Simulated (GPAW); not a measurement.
# TaS2 (P-3m1) in GPAW: a series of runs

One crystal, TaS2, is run at these levels: PBE; tasks: single point.

All numbers are computed with GPAW 26.7.0; they aren't measurements. Logs are shortened: lines on timing, memory, paths and dates and some standing lists are left out, and cuts for length are marked. The log counts tension as positive stress, the text compression.

### Step 1. The crystal as given

It takes space group P-3m1 (No. 164, trigonal). Conventional cell: a = 3.350 Å, b = 3.350 Å, c = 5.860 Å, α = 90.00°, β = 90.00°, γ = 120.00°. Ta (site symmetry -3m) is surrounded by 6 S at 2.43 Å. Around S (site symmetry 3m) lie 3 Ta at 2.43 Å.

### Step 2. Single point, PBE

The input, run.py:

```python
from ase.dft.bandgap import bandgap
from ase.io import read, write
from ase.units import GPa
from gpaw import GPAW, PW

atoms = read('TaS2.xyz')

calc = GPAW(mode=PW(600),
            xc='PBE',
            kpts={'size': (9, 9, 5), 'gamma': True},
            occupations={'name': 'methfessel-paxton', 'order': 0, 'width': 0.024},
            nbands=25,
            convergence={'density': 1e-05, 'energy': 1e-05},
            maxiter=150,
            txt='gpaw.txt')
atoms.calc = calc
energy = atoms.get_potential_energy()
forces = atoms.get_forces()
stress = atoms.get_stress()
calc.write('gs.gpw')
write('result.traj', atoms)
print(f'Energy: {energy:.6f} eV')
print('Forces (eV/A):')
print(forces.round(4))
print('Stress (GPa):', (stress / GPa).round(3))
print('Fermi level:', round(calc.get_fermi_level(), 4), 'eV')
print(f'Gap: {bandgap(calc)[0]:.4f} eV, direct: {bandgap(calc, direct=True)[0]:.4f} eV')
```

The input, TaS2.xyz:

```xyz
3
Lattice="3.3500000000 0.0000000000 0.0000000000 -1.6750000000 2.9011851027 0.0000000000 0.0000000000 0.0000000000 5.8600000000" Properties=species:S:1:pos:R:3 pbc="T T T"
Ta     0.0000000000      0.0000000000      0.0000000000
S      1.6750000002      0.9670617008      4.3950000000
S     -0.0000000002      1.9341234019      1.4650000000
```

Potentials or basis: GPAW PAW data sets (gpaw-data 1.2.1), pw.

Launch:

```
OMP_NUM_THREADS=1 python run.py
```

gpaw.txt:

```text
__  _  _
 | _ |_)|_||  |
 |__||  | ||/\| - 26.7.0

Input parameters:
  mode=PW(ecut=600.0),
  convergence={'density': 1e-05, 'energy': 1e-05},
  kpts=MonkhorstPack(size=(9, 9, 5), gamma=True),
  maxiter=150,
  nbands=25,
  occupations=Occupations(name='methfessel-paxton', order=0, width=0.024),
  xc=XC(name='PBE')

Diagonalizing LCAO Hamiltonian
Converting LCAO to pw mode

            S

         S

       Ta

Atoms  # Å, Bohr magnetons
|   | symbol |         x |        y |        z |    initial magnetic moments |
|---|--------|-----------|----------|----------|-----------------------------|
| 0 |     Ta |  0.000000 | 0.000000 | 0.000000 | ( 0.0000,  0.0000,  0.0000) |
| 1 |      S |  1.675000 | 0.967062 | 4.395000 | ( 0.0000,  0.0000,  0.0000) |
| 2 |      S | -0.000000 | 1.934123 | 1.465000 | ( 0.0000,  0.0000,  0.0000) |

Unit cell  # Å
| periodic |         x |        y |        z |  lengths |     angles |
|----------|-----------|----------|----------|----------|------------|
|      yes |  3.350000 | 0.000000 | 0.000000 | 3.350000 |  90.000000 |
|      yes | -1.675000 | 2.901185 | 0.000000 | 3.350000 |  90.000000 |
|      yes |  0.000000 | 0.000000 | 5.860000 | 5.860000 | 120.000000 |

Number of symmetries: 12
Symmetry operations  # r_c * U_cc + t_c -> r_c
|    | kind |            matrix            |
|----|------|------------------------------|
|  0 |  σ   |  1, 1, 0,  0,-1, 0,  0, 0, 1 |
|  1 |  S6  |  1, 1, 0, -1, 0, 0,  0, 0,-1 |
|  2 |  E   |  1, 0, 0,  0, 1, 0,  0, 0, 1 |
|  3 |  C2  |  1, 0, 0, -1,-1, 0,  0, 0,-1 |
|  4 |  C2  |  0, 1, 0,  1, 0, 0,  0, 0,-1 |
|  5 |  C3  |  0, 1, 0, -1,-1, 0,  0, 0, 1 |
|  6 |  S6  |  0,-1, 0,  1, 1, 0,  0, 0,-1 |
|  7 |  σ   |  0,-1, 0, -1, 0, 0,  0, 0, 1 |
|  8 |  σ   | -1, 0, 0,  1, 1, 0,  0, 0, 1 |
|  9 |  i   | -1, 0, 0,  0,-1, 0,  0, 0,-1 |
| 10 |  C3  | -1,-1, 0,  1, 0, 0,  0, 0, 1 |
| 11 |  C2  | -1,-1, 0,  0, 1, 0,  0, 0,-1 |

BZ-sampling:
  Number of BZ points: 405
  Number of IBZ points: 50

  Monkhorst-Pack size: [9, 9, 5]
  Monkhorst-Pack shift: [0, 0, 0]

K-points  # in reciprocal-cell coordinates
|     |                                coordinates |     weight |
|-----|--------------------------------------------|------------|
|   0 | (  0.00000000,   0.00000000,   0.00000000) | 0.00246914 |
|   1 | (  0.00000000,   0.00000000,   0.20000000) | 0.00493827 |
|   2 | (  0.00000000,   0.00000000,   0.40000000) | 0.00493827 |
|   3 | (  0.11111111,   0.00000000,  -0.40000000) | 0.01481481 |
|   4 | (  0.11111111,   0.00000000,  -0.20000000) | 0.01481481 |
|   5 | (  0.11111111,   0.00000000,   0.00000000) | 0.01481481 |
|   6 | (  0.11111111,   0.00000000,   0.20000000) | 0.01481481 |
|   7 | (  0.11111111,   0.00000000,   0.40000000) | 0.01481481 |
|   8 | (  0.22222222,  -0.11111111,   0.00000000) | 0.01481481 |
|   9 | (  0.22222222,  -0.11111111,   0.20000000) | 0.02962963 |
| ... |                                            |            |
|  49 | (  0.44444444,   0.44444444,   0.40000000) | 0.02962963 |

Plane wave coefficients: 1931
Cutoff: 600.0 eV

Spin-components: 1 (collinear spins)
Bands:           25
Projectors:      16
Spin-degeneracy: 2
Datatype:        complex128

Parallelization:
  kpt:    1
  domain: 1
  band:   1

Density:
  Valence electrons: 25.0
  Components: 1
  Grid points: [20 20 35]
  Charge: 0.0  # |e|

Potential:
  Grid points: [20 20 35]

species:
  Ta:
    name:    Tantalum
    Z:       73.0
    valence: 13
    core:    60
    charge:  0.0  # [|e|]
    compensation charges:
      type: gauss
      rc: 0.42  # [Å]
      lmax: 2
    cutoffs:
      filter: 2.36  # [Å]
      core: 3.45  # [Å]
    projectors
    | kind |    occ | energy [eV] | rcut [Å] |
    |------|--------|-------------|----------|
    |   5s |  2.000 |     -72.790 |    1.365 |
    |   6s |  2.000 |      -5.429 |    1.365 |
    |   5p |  6.000 |     -39.427 |    1.349 |
    |   6p |  0.000 |      -1.396 |    1.349 |
    |   5d |  3.000 |      -3.603 |    1.307 |
    |    d |        |      23.609 |    1.307 |

    Using partial waves for Ta as LCAO basis

  S:
    name:    Sulfur
    Z:       16.0
    valence: 6
    core:    10
    charge:  0.0  # [|e|]
    compensation charges:
      type: gauss
      rc: 0.24  # [Å]
      lmax: 2
    cutoffs:
      filter: 1.77  # [Å]
      core: 1.66  # [Å]
    projectors
    | kind |    occ | energy [eV] | rcut [Å] |
    |------|--------|-------------|----------|
    |   3s |  2.000 |     -17.254 |    0.974 |
    |   3p |  4.000 |      -7.008 |    0.979 |
    |    s |        |       9.957 |    0.974 |
    |    p |        |      20.203 |    0.979 |
    |    d |        |       0.000 |    0.900 |

    Using partial waves for S as LCAO basis

Reference energy: -445887.681196  # eV

eigensolver:
  PPCG
  Converge bands: occupied
  niter=2

density mixing:
  MSR1-Mixer
  Pratt-step length: 0.05
  Maximum mixing coefficient: 0.75
  Old densities: 10
  SVD Regularization: 0.005
  Good broyden scale: 1.0
  Trust region scale: 1.0
  Backstep threshold: 4.0
  History deletion threshold: 6.0
  Fourier metric: weight=20.0, sigma=0.015

occupation numbers:
  Methfessel-Paxton:
    width: 0.0240  # eV
    order: 0

poisson solver:
  ecut: 4800.0  # eV

xc functional:
  name: PBE with 2 nearest neighbor stencil

convergence criteria:
- Maximum integral of absolute [dens]ity change: 1e-05 electrons / valence electron
- Maximum [total energy] change in last 3 cyles: 1e-05 eV / valence electron
- Maximum integral of absolute [eigenst]ate change: 4e-08 eV^2 / valence electron
maximum number of iterations: 150

SCF iterations
|iter     | |      energy | eigst |  dens |
|---------|-|-------------|-------|-------|
|iter:   1| |  -21.551780 | +0.24 |       |
|iter:   2| |  -21.448354 | -1.76 | -1.11 |
|iter:   3| |  -21.042599 | -1.53 | -1.16 |
|iter:   4| |  -21.038252 | -2.67 | -1.63 |
|iter:   5| |  -21.028861 | -3.32 | -1.84 |
|iter:   6| |  -21.027983 | -3.76 | -2.09 |
|iter:   7| |  -21.027982 | -5.62 | -3.17 |
|iter:   8| |  -21.027985c| -6.68 | -3.67 |
|iter:   9| |  -21.027985c| -8.07c| -4.47 |
|iter:  10| |  -21.027985c| -8.85c| -5.30c|

Converged in 10 steps
Energy contributions relative to reference atoms: (reference = -445887.681196)

Energy contributions:
  Kinetic:          30.763615
  Coulomb:         -31.033960
  Zero:             -0.025575
  External:          0.000000
  Xc:              -20.731664
  Entropy:          -0.000804
  Spinorbit:         0.000000
  ----------------------------
  Free energy:     -21.028387
  Extrapolated:    -21.027985

dipole moment: (-6.014719, -10.417799, -21.042540)  # |e|*Ang

Fermi level: 8.046
Eigenvalues  # (at kpt = [0.000, 0.000, 0.000])
| band index |      eig [eV] | occ [0-2] |
|------------|---------------|-----------|
|          0 |       -60.558 |     2.000 |
|        ... |               |           |
|          4 |        -7.099 |     2.000 |
|          5 |        -5.031 |     2.000 |
|          6 |         1.084 |     2.000 |
|          7 |         3.796 |     2.000 |
|          8 |         3.796 |     2.000 |
|          9 |         6.705 |     2.000 |
[... 8 lines left out ...]
|         18 |        13.637 |     0.000 |
|         19 |        16.963 |     0.000 |
|        ... |               |           |
|         24 |        21.924 |     0.000 |

No gap
No difference between direct/indirect transitions

Forces  # eV/Ang
|        x |        y |        z |
|----------|----------|----------|
| -0.00000 |  0.00000 |  0.00000 |  # Ta   0
|  0.00000 | -0.00000 | -1.29751 |  # S    1
|  0.00000 |  0.00000 |  1.29751 |  # S    2

Stress tensor  # eV/Ang^3
|         x |         y |         z |
|-----------|-----------|-----------|
| -0.048593 |  0.000000 |  0.000000 |
|  0.000000 | -0.048593 |  0.000000 |
|  0.000000 |  0.000000 | -0.079986 |

# Writing to gs.gpw (mode='')
```

Wall time 32 s (1 thread of Arm Neoverse V2, shared host); peak memory 0.2 GiB.

What came out:

```yaml
Free_energy: -21.0284 eV
Pressure: 9.5 GPa
Largest_force: 1.298 eV/Å
Band_gap_on_the_k_mesh: none (metal or under the smearing width)
```

Forces on the atoms (eV/Å):
```
Ta   0.000  0.000  0.000
S    0.000  0.000 -1.298
S    0.000  0.000  1.298
```

Stress tensor (GPa, compression positive):
```
 7.79  0.00  0.00
 0.00  7.79  0.00
 0.00  0.00 12.82
```

Caveat: this functional lacks dispersion, which binds the layers, so the pressure and a relaxed spacing across them are unreliable; forces of over 1 eV/Å show positions far from the minimum, so gaps and moduli don't describe the material at rest.

### Step 3. Single point, PBE

run.py: that of step 2 with these lines changed.

```diff
@@ -1,3 +1,4 @@
+from ase import Atoms
 from ase.dft.bandgap import bandgap
-from ase.io import read, write
+from ase.io import write
 from ase.units import GPa
@@ -5,3 +6,10 @@
 
-atoms = read('TaS2.xyz')
+atoms = Atoms(['Ta', 'S', 'S'],
+              cell=[[3.35, 0.0, 0.0],
+                    [-1.675, 2.9011851027, 0.0],
+                    [0.0, 0.0, 5.86]],
+              scaled_positions=[[0.0, 0.0, 0.0],
+                                [0.6666666667, 0.3333333333, 0.75],
+                                [0.3333333333, 0.6666666667, 0.25]],
+              pbc=True)
 
@@ -10,3 +18,3 @@
             kpts={'size': (9, 9, 5), 'gamma': True},
-            occupations={'name': 'methfessel-paxton', 'order': 0, 'width': 0.024},
+            occupations={'name': 'methfessel-paxton', 'order': 0, 'width': 0.025},
             nbands=25,
```

Potentials or basis: GPAW PAW data sets (gpaw-data 1.2.1), pw.

Launch:

```
OMP_NUM_THREADS=1 python run.py
```

gpaw.txt:

```text
__  _  _
 | _ |_)|_||  |
 |__||  | ||/\| - 26.7.0

Input parameters:
  mode=PW(ecut=600.0),
  convergence={'density': 1e-05, 'energy': 1e-05},
  kpts=MonkhorstPack(size=(9, 9, 5), gamma=True),
  maxiter=150,
  nbands=25,
  occupations=Occupations(name='methfessel-paxton', order=0, width=0.025),
  xc=XC(name='PBE')

Diagonalizing LCAO Hamiltonian
Converting LCAO to pw mode

            S

         S

       Ta

Atoms  # Å, Bohr magnetons
|   | symbol |         x |        y |        z |    initial magnetic moments |
|---|--------|-----------|----------|----------|-----------------------------|
| 0 |     Ta |  0.000000 | 0.000000 | 0.000000 | ( 0.0000,  0.0000,  0.0000) |
| 1 |      S |  1.675000 | 0.967062 | 4.395000 | ( 0.0000,  0.0000,  0.0000) |
| 2 |      S | -0.000000 | 1.934123 | 1.465000 | ( 0.0000,  0.0000,  0.0000) |

Unit cell  # Å
| periodic |         x |        y |        z |  lengths |     angles |
|----------|-----------|----------|----------|----------|------------|
|      yes |  3.350000 | 0.000000 | 0.000000 | 3.350000 |  90.000000 |
|      yes | -1.675000 | 2.901185 | 0.000000 | 3.350000 |  90.000000 |
|      yes |  0.000000 | 0.000000 | 5.860000 | 5.860000 | 120.000000 |

Number of symmetries: 12
Symmetry operations  # r_c * U_cc + t_c -> r_c
|    | kind |            matrix            |
|----|------|------------------------------|
|  0 |  σ   |  1, 1, 0,  0,-1, 0,  0, 0, 1 |
|  1 |  S6  |  1, 1, 0, -1, 0, 0,  0, 0,-1 |
|  2 |  E   |  1, 0, 0,  0, 1, 0,  0, 0, 1 |
[... 135 lines left out ...]

convergence criteria:
- Maximum integral of absolute [dens]ity change: 1e-05 electrons / valence electron
- Maximum [total energy] change in last 3 cyles: 1e-05 eV / valence electron
- Maximum integral of absolute [eigenst]ate change: 4e-08 eV^2 / valence electron
maximum number of iterations: 150

SCF iterations
|iter     | |      energy | eigst |  dens |
|---------|-|-------------|-------|-------|
|iter:   1| |  -21.551784 | +0.24 |       |
|iter:   2| |  -21.448353 | -1.76 | -1.11 |
|iter:   3| |  -21.042632 | -1.53 | -1.16 |
|iter:   4| |  -21.038259 | -2.67 | -1.63 |
|iter:   5| |  -21.028858 | -3.32 | -1.84 |
|iter:   6| |  -21.027984 | -3.76 | -2.09 |
|iter:   7| |  -21.027983 | -5.62 | -3.17 |
|iter:   8| |  -21.027986c| -6.68 | -3.67 |
|iter:   9| |  -21.027986c| -8.08c| -4.47 |
|iter:  10| |  -21.027986c| -8.84c| -5.30c|

Converged in 10 steps
Energy contributions relative to reference atoms: (reference = -445887.681196)

Energy contributions:
  Kinetic:          30.763697
  Coulomb:         -31.033947
  Zero:             -0.025582
  External:          0.000000
  Xc:              -20.731719
  Entropy:          -0.000871
  Spinorbit:         0.000000
  ----------------------------
  Free energy:     -21.028421
  Extrapolated:    -21.027986

dipole moment: (-6.014715, -10.417792, -21.042526)  # |e|*Ang

Fermi level: 8.046
Eigenvalues  # (at kpt = [0.000, 0.000, 0.000])
| band index |      eig [eV] | occ [0-2] |
|------------|---------------|-----------|
|          0 |       -60.558 |     2.000 |
|        ... |               |           |
|          4 |        -7.099 |     2.000 |
|          5 |        -5.031 |     2.000 |
|          6 |         1.084 |     2.000 |
|          7 |         3.796 |     2.000 |
|          8 |         3.796 |     2.000 |
|          9 |         6.705 |     2.000 |
[... 8 lines left out ...]
|         18 |        13.637 |     0.000 |
|         19 |        16.963 |     0.000 |
|        ... |               |           |
|         24 |        21.924 |     0.000 |

No gap
No difference between direct/indirect transitions

Forces  # eV/Ang
|       x |       y |        z |
|---------|---------|----------|
| 0.00000 | 0.00000 |  0.00000 |  # Ta   0
| 0.00000 | 0.00000 | -1.29720 |  # S    1
| 0.00000 | 0.00000 |  1.29720 |  # S    2

Stress tensor  # eV/Ang^3
|         x |         y |         z |
|-----------|-----------|-----------|
| -0.048599 |  0.000000 |  0.000000 |
|  0.000000 | -0.048599 |  0.000000 |
|  0.000000 |  0.000000 | -0.079970 |

# Writing to gs.gpw (mode='')
```

stdout:

```text
Energy: -21.027986 eV
Forces (eV/A):
[[ 0.      0.      0.    ]
 [ 0.      0.     -1.2972]
 [ 0.      0.      1.2972]]
Stress (GPa): [ -7.786  -7.786 -12.813   0.      0.      0.   ]
Fermi level: 8.0463 eV
Gap: 0.0000 eV, direct: 0.0000 eV
```

Run time: 32 s. Hardware: 1 thread of Arm Neoverse V2, shared host; peak memory 0.2 GiB.

Results:

* Free energy: -21.0284 eV
* Pressure: 9.5 GPa
* Largest force: 1.297 eV/Å
* Band gap on the k mesh: none (metal or under the smearing width)

Forces in eV/Å, atoms in the order of the input:
```
Ta   0.000  0.000  0.000
S    0.000  0.000 -1.297
S    0.000  0.000  1.297
```

Stress tensor (GPa, compression positive):
```
 7.79  0.00  0.00
 0.00  7.79  0.00
 0.00  0.00 12.81
```

Levels at points of the mesh, in eV from the Fermi level:
```
           k point  band 11  band 12  band 13  band 14  band 15  band 16
(0.00, 0.00, 0.00)    -0.80    -0.80     0.02     0.02     0.28     4.09
```

Caveat: this functional lacks dispersion, which binds the layers, so the pressure and a relaxed spacing across them are unreliable; forces of over 1 eV/Å show positions far from the minimum, so gaps and moduli don't describe the material at rest. Spin-orbit coupling is left out, which matters for the levels of Ta.

### Step 4. Single point, PBE

The input, run.py:

```python
from ase.dft.bandgap import bandgap
from ase.io import read, write
from ase.units import Bohr, GPa
from gpaw import GPAW, PW
from gpaw.elf import elf_from_dft_calculation

atoms = read('POSCAR')

calc = GPAW(mode=PW(600),
            xc='PBE',
            kpts={'size': (9, 9, 5), 'gamma': True},
            occupations={'name': 'methfessel-paxton', 'order': 0, 'width': 0.026000000000000002},
            nbands=25,
            convergence={'density': 1e-05, 'energy': 1e-05},
            maxiter=150,
            txt='gpaw.txt')
atoms.calc = calc
energy = atoms.get_potential_energy()
forces = atoms.get_forces()
stress = atoms.get_stress()
calc.write('gs.gpw')
write('result.traj', atoms)
print(f'Energy: {energy:.6f} eV')
print('Forces (eV/A):')
print(forces.round(4))
print('Stress (GPa):', (stress / GPa).round(3))
print('Fermi level:', round(calc.get_fermi_level(), 4), 'eV')
print(f'Gap: {bandgap(calc)[0]:.4f} eV, direct: {bandgap(calc, direct=True)[0]:.4f} eV')

# fields on the real-space grid
write('density.cube', atoms, data=calc.get_pseudo_density() * Bohr**3)
write('potential.cube', atoms, data=calc.get_electrostatic_potential())
write('elf.cube', atoms, data=elf_from_dft_calculation(calc).data)
```

The input, POSCAR:

```
TaS2
1.0
    3.3500000000      0.0000000000      0.0000000000
   -1.6750000000      2.9011851027      0.0000000000
    0.0000000000      0.0000000000      5.8600000000
Ta S
1 2
Direct
    0.0000000000      0.0000000000      0.0000000000
    0.6666666667      0.3333333333      0.7500000000
    0.3333333333      0.6666666667      0.2500000000
```

Launch:

```
OMP_NUM_THREADS=1 python run.py
```

It took 32 s on 1 thread of Arm Neoverse V2, shared host; peak memory 0.2 GiB.

Results (log left out):

* Free energy: -21.0285 eV
* Pressure: 9.5 GPa
* Largest force: 1.297 eV/Å
* Band gap on the k mesh: none (metal or under the smearing width)

Forces on the atoms (eV/Å):
```
Ta   0.000  0.000  0.000
S    0.000  0.000 -1.297
S    0.000  0.000  1.297
```

Stress tensor (GPa, compression positive):
```
 7.79  0.00  0.00
 0.00  7.79  0.00
 0.00  0.00 12.81
```

Levels at points of the mesh, in eV from the Fermi level:
| k point | band 11 | band 12 | band 13 | band 14 | band 15 | band 16 |
| --- | --- | --- | --- | --- | --- | --- |
| (0.00, 0.00, 0.00) | -0.80 | -0.80 | 0.02 | 0.02 | 0.28 | 4.09 |

Caveat: this functional lacks dispersion, which binds the layers, so the pressure and a relaxed spacing across them are unreliable; forces of over 1 eV/Å show positions far from the minimum, so gaps and moduli don't describe the material at rest. Spin-orbit coupling is left out, which matters for the levels of Ta.

### Step 5. The runs side by side

```csv
smearing,gap on the mesh (eV),pressure (GPa),largest force (eV/Å)
gaussian 0.024 eV,none,9.5,1.30
gaussian 0.025 eV,none,9.5,1.30
gaussian 0.026 eV,none,9.5,1.30
```

Alike in all rows: task single point; level PBE; potentials or basis GPAW PAW data sets (gpaw-data 1.2.1), pw; no spin polarisation; cell as given; k mesh 9 × 9 × 5; cutoff (eV) 600.

Every run on the cell as given and a fine mesh finds a metal.

Caveats: this functional lacks dispersion, which binds the layers, so the pressure and a relaxed spacing across them are unreliable; forces of over 1 eV/Å show positions far from the minimum, so gaps and moduli don't describe the material at rest.

Total energies depend on the potentials used, so only differences within one code and one set of settings carry meaning.
